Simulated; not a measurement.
# CdO (P6_3mc): equation of state

How stiff is CdO in PBE, and what volume does it want? The cell is scaled to several volumes.

All numbers are computed with an electronic-structure code; they aren't measurements. Logs are shortened: lines on timing, memory, paths and dates and some standing lists are left out, and cuts for length are marked.

## (1) The structure

Symmetry: P6_3mc, No. 186, hexagonal system. Conventional cell: a = 3.644 Å, b = 3.644 Å, c = 5.728 Å, α = 90.00°, β = 90.00°, γ = 120.00°. Around Cd (site symmetry 3m) lie 4 O at 2.20 to 2.22 Å. O (site symmetry 3m) has 4 Cd at 2.20 to 2.22 Å as nearest neighbours.

Measurements of this composition are mostly on another form, of space group No. 225.

## (2) Equation of state, PBE

Potentials or basis: all-electron LAPW, scalar-relativistic.

No new run: the results of the series are fitted here.

Results:

```yaml
Equilibrium_volume: 16.91 Å³/atom
Bulk_modulus_at_fixed_shape_and_positions: 93 GPa
Pressure_derivative_of_the_bulk_modulus: 4.6
```

Energy against volume, from the lowest point:
```tsv
volume (Å³/atom)	energy (meV/atom)
15.480	40.97
15.809	23.22
16.139	10.84
16.468	3.27
16.797	0.00
17.127	0.59
17.456	4.63
```

Caveat: the cell was scaled at fixed shape and fractional positions, which overstates the stiffness of a crystal with free parameters, most of all of layers and chains.

A run of the PBE equation of state behind this (4 atoms in its input) needed 2.3 min (wall time) on 2 threads of Intel Xeon Platinum 8488C (Sapphire Rapids). The host was shared, so the time is rough. The program was a development build.
